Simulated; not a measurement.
The system is GaGeTe.

```
Te Ge Ga
1.0
     2.03608    1.17553   12.00491
    -2.03608    1.17553   12.00491
     0.00000   -2.35107   12.00491
Te Ge Ga
2 2 2
Direct
  0.88637 0.88637 0.88637
  0.11363 0.11363 0.11363
  0.67776 0.67776 0.67776
  0.32224 0.32224 0.32224
  0.74541 0.74541 0.74541
  0.25459 0.25459 0.25459
```

The cell is a database's computed one.

- Program: an electronic-structure code
- Task: relaxation of cell and atoms
- Functional: PBEsol
- Dispersion: D4
- Potentials or basis: built-in PAW
- Cutoff: 420 eV (not typed: the program's choice for these potentials)
- k mesh: 8 × 8 × 8
- Occupations: fermi-dirac, width 0.05 eV
- Spin: no spin polarisation

At the start: volume 28.73 Å³/atom.

Q: How do energy, volume and symmetry change on relaxing?

A: It ends after 7 steps and the volume is 26.42 Å³/atom (-8.0 %); space group R-3m (No. 166, to 0.05 Å).

The path:
| step | energy change (eV) | largest force (eV/Å) | volume (Å³) |
| --- | --- | --- | --- |
| 1 | 0.0000 | 0.0305 | 172.40 |
| 2 | -0.0794 | 0.1048 | 159.73 |
| 3 | -0.0933 | 0.0574 | 156.21 |
| 4 | -0.0931 | 0.0909 | 159.39 |
| 5 | -0.0984 | 0.0231 | 158.67 |
| 6 | -0.0984 | 0.0021 | 158.55 |
| 7 | -0.0961 | 0.0021 | 158.55 |

Final structure:
```yaml
crystal:
  lattice:
    - [2.00904, 1.15992, 11.33949]
    - [-2.00904, 1.15992, 11.33949]
    - [0.00000, -2.31983, 11.33949]
  atoms:
    - { symbol: Te, position: [0.87989, 0.87989, 0.87989] }
    - { symbol: Te, position: [0.12011, 0.12011, 0.12011] }
    - { symbol: Ge, position: [0.67837, 0.67837, 0.67837] }
    - { symbol: Ge, position: [0.32163, 0.32163, 0.32163] }
    - { symbol: Ga, position: [0.74941, 0.74941, 0.74941] }
    - { symbol: Ga, position: [0.25059, 0.25059, 0.25059] }
```

Caveat: the plane-wave basis is chosen anew once the cell has moved, so the energies of steps on either side of that aren't comparable; pairwise dispersion overbinds metals, which lowers pressure and volume; the PAW data sets come from PBE, with cores solved anew for the run's functional, which leaves a small shift of forces and pressure.

The PBEsol+D4 cell relaxation behind this (6 atoms in its input) took 2.2 min of wall time on 2 threads of Arm Neoverse V1, with a peak memory of 0.79 GiB. The command was `dft run input.yaml --threads 2 --pin off --max-ram 5632MiB --backend cpu --events-out ev --progress --plain --runs-dir out`. The host was shared, so the time is rough. The program was a development build.
